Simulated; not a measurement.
P$_{3}$N$_{5}$: reading a single point

```yaml
crystal:
  lattice:
    - [0.00000, 2.61201, 0.00000]
    - [0.00000, 0.00000, 4.39843]
    - [6.43332, 1.30601, -2.19922]
  atoms:
    - { symbol: N, position: [0.10470, 0.97210, 0.79060] }
    - { symbol: N, position: [0.89530, 0.18150, 0.20940] }
    - { symbol: N, position: [0.50000, 0.51500, 0.00000] }
    - { symbol: P, position: [0.68090, 0.77710, 0.63820] }
    - { symbol: P, position: [0.31910, 0.13890, 0.36180] }
    - { symbol: P, position: [0.00000, 0.31100, 0.00000] }
    - { symbol: N, position: [0.77350, 0.94550, 0.45300] }
    - { symbol: N, position: [0.22650, 0.49250, 0.54700] }
```

Level: PBE, no spin polarisation; 420 eV; 7×7×7 Γ-centred mesh; fermi-dirac occupations (width 0.1 eV); the program, fixed geometry.

Task: What is the character of the valence top and the conduction bottom?

Result: Within 0.7 eV of the edges, the states project mainly on N p (95 %) below the gap and on N p (33 %), P p (31 %) and P s (19 %) above it.

Task: Which atom feels the largest force, and which way?

Result: The largest is on P4 (and as large on other atoms): 2.19 eV/Å, components (-1.14, 0.00, -1.87). It makes 103° with the line to a nearest neighbour, N7 at 1.65 Å.

Task: Metal or insulator? Give the gap.

Result: The gap is 2.34 eV, indirect (the least direct gap found is 3.24 eV). A semilocal functional usually gives too small a gap.

Task: Is it stable against the elements?

Result: -0.13 eV an atom against the elements' usual phases (free molecules for gases, crystals otherwise, with no correction for O₂ or N₂), so it is bound against them; other compounds may still compete. Relaxing would lower it.

Task: Give the Bader charges.

Result: Bader charges in e: P +3.41 to +3.49, N -2.09 to -2.03. In the mean P gives up most and N takes most.

Origin: a database entry at a rescaled volume. Caveats: forces this large suggest misplaced atoms in the database entry; atoms or cell far from equilibrium.

The run behind this (8 atoms in its input) took 1.7 min of wall time on one thread (processor not recorded). The program was a development build.
